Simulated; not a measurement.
## SnS under changes of volume

One of the cells (24.389 Å³/atom); the others are scaled copies at fixed shape and fractional positions:

```xyz
2
Lattice="0.0000 2.9000 2.9000 2.9000 0.0000 2.9000 2.9000 2.9000 0.0000" Properties=species:S:1:pos:R:3 pbc="T T T"
Sn    2.9000    2.9000    2.9000
S     0.0000    0.0000    0.0000
```

Measurements of this composition are mostly on another form, of space group No. 62.

```yaml
Program: an electronic-structure code
Functional: HSE06
Potentials_or_basis: built-in PAW
Cutoff: "420 eV (not typed: the program's choice for these potentials)"
k_mesh: 6 × 6 × 6
Occupations: fermi-dirac, width 0.05 eV
Spin: no spin polarisation
```

```csv
volume (Å³/atom),energy over the lowest point (meV/atom),pressure (GPa),gap on the mesh (eV)
22.926,?,?,?
23.413,6.09,2.3,0.70
23.901,1.09,1.0,0.57
24.389,0.00,-0.2,0.44
24.877,2.46,-1.3,0.33
25.365,8.11,-2.3,0.22
25.852,16.50,-3.1,0.11
```

Problem. What does the run at 22.926 Å³/atom give?

Solution. Energy over the lowest point 15.40 meV/atom; pressure 3.8 GPa; gap on the mesh 0.83 eV.

Worked out: A Birch-Murnaghan fit of order 3 (a polynomial in V^(-2/3)) to the other rows has its minimum at 24.28 Å³/atom with B0 = V·E''(V) = 59 GPa and B' = 4.6. It gives 15.52 meV/atom at 22.926 Å³/atom, against the run's 15.40, and -dE/dV = 3.9 GPa, against 3.8. A straight line through the other rows of the gap, of slope -5.93 eV per unit of ln V (its deformation potential), extrapolates to 0.82 eV, against the run's 0.83.

Energies are extrapolated to zero smearing.

Caveats: spin-orbit coupling is left out, which moves the levels of the heavy elements; the PAW data sets come from PBE, with cores solved anew for the run's functional, which leaves a small shift of forces and pressure; the thresholds are loose for stress.

A mesh can miss the band edges.

Run times: 7 timed runs behind this (HSE06 single point; inputs of 2 atoms) took 13 to 43 s of wall time each (median 16 s), on one NVIDIA H100 GPU, with 2 threads of AMD EPYC 7R13 (Zen 3). The hosts were shared, so the times are rough. The program was a development build.
